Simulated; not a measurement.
An elastic constant from a strain scan in TaMo

Method: DFT r2SCAN, scalar-relativistic, plane waves, PAW. The runs took a 500 eV cutoff, a Γ-centred 18×18×12 mesh and Gaussian smearing (0.15 eV). Spin–orbit coupling is left out, which can shift energies with elements as heavy as these. No spin polarisation. Energies are free energies at this smearing, counted from the undisturbed cell; pressure is positive in compression.

Reference structure (as given, not relaxed at this level; it stands at -0.4 GPa, and it needn't be the usual structure):

```
Ta Mo
1.0
     1.60971   -2.32940    0.00000
     1.60971    2.32940    0.00000
     0.00000    0.00000    4.45999
Ta Mo
1 1
Direct
  0.50000 0.50000 0.50000
  0.00000 0.00000 0.00000
```

The cell is strained by ε times the Voigt pattern (1, 1, 0, 0, 0, 0) (xx, yy, zz, yz, xz, xy; engineering shear) with fractional coordinates fixed. The cell holds 2 atoms in V0 = 33.45 Å³. The stress column is τ = (1/V0) dE/dε, got from the stress tensor σ (compression positive) at each point as −det(1 + εP) σ : P(1 + εP)⁻¹, with P the pattern as a tensor.

| ε | ΔE (meV/atom) | τ (GPa) |
| --- | --- | --- |
| -0.0400 | ? | ? |
| -0.0200 | 21.369 | -21.368 |
| 0.0000 | 0.000 | 0.346 |
| 0.0100 | 5.485 | 10.043 |
| 0.0300 | 44.970 | 27.328 |

Question: Which combination of elastic constants does this scan measure, and how large is it?

Answer: For small ε, τ = τ0 + Kε with K = pᵀCp, which for this pattern is C11 + C22 + 2 C12 in the Cartesian frame shown. The parabola through τ at ε = -0.0200, 0 and 0.0100 has slope K = 1008 GPa at zero. The energies per cell, E = NΔE, of the same two points give K = 2[E(ε₊)/ε₊ − E(ε₋)/ε₋]/[(ε₊ − ε₋)V0] = 1033 GPa, in agreement.

Question: Predict the withheld row at ε = -0.0400 from the harmonic law, and compare.

Answer: ΔE = V0(τ0 ε + Kε²/2)/N = 82.761 meV/atom and τ = -39.99 GPa. The calculation gives 91.811 meV/atom and -46.81 GPa: the energy lies 11 % above the harmonic value, as bonds stiffen under compression.

In a metal these slopes depend on the k mesh and the smearing.

Time and hardware: 5 of the runs behind this (r2SCAN single point; inputs of 2 atoms) took 18 to 28 s of wall time each (median 21 s), on one thread (processor not recorded). The program was a development build.
